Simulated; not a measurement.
# Cs2PdC2: a fit and a missing row

Cs2PdC2, P-3m1, a = 5.677 Å, c = 5.281 Å. The structure is a COD entry; whether it is the stable form wasn't checked. The program: r2SCAN, PAW, 500 eV, Γ-centred 6×6×6 mesh on 5 atoms, Gaussian smearing 0.02 eV; no spin polarisation. Shape and atoms are relaxed at each volume; pressure is positive in compression.

```
V (Å³/atom) P (GPa)
     27.708     1.76
     28.593     0.80
     29.477    -0.01
     30.361    -0.68
     31.246        ?
```

Question: Take V0 = 29.477 Å³/atom, count pressures from its P0 = -0.01 GPa, fit the third-order Birch–Murnaghan form to the other rows, and predict the missing pressure.

Answer: With the Eulerian strain f = ½[(V0/V)^(2/3) − 1] and y = (P − P0)/[3f(1 + 2f)^(5/2)], the form is the line y = B0 + 1.5 B0 (B0′ − 4) f. Rows (f, y): 0.02106, 25.27; 0.01025, 25.04; -0.00975, 24.06. Means f = 0.007187, y = 24.790; Σ(Δf)² = 0.0004887, ΣΔfΔy = 0.01979; the slope is their ratio. y = 24.50 + 40.49 f GPa, so B0 = 24.5 GPa and B0′ = 4 + 2 × (40.49)/(3 × 24.50) = 5.10. At V = 31.246, f = -0.01905, y = 23.729 and P = -1.24 GPa. The run gave -1.24 GPa, the same to the digits shown. The form still works here, 33 % of the fitted range beyond its end.

Wall times with 5 atoms in the input, where recorded: r2SCAN fixed-volume relaxation (4 runs), 82 to 91 s each; r2SCAN cell relaxation, 95 s. They ran on one thread (processor not recorded). Each time covers all that its run computed. The program was a development build.
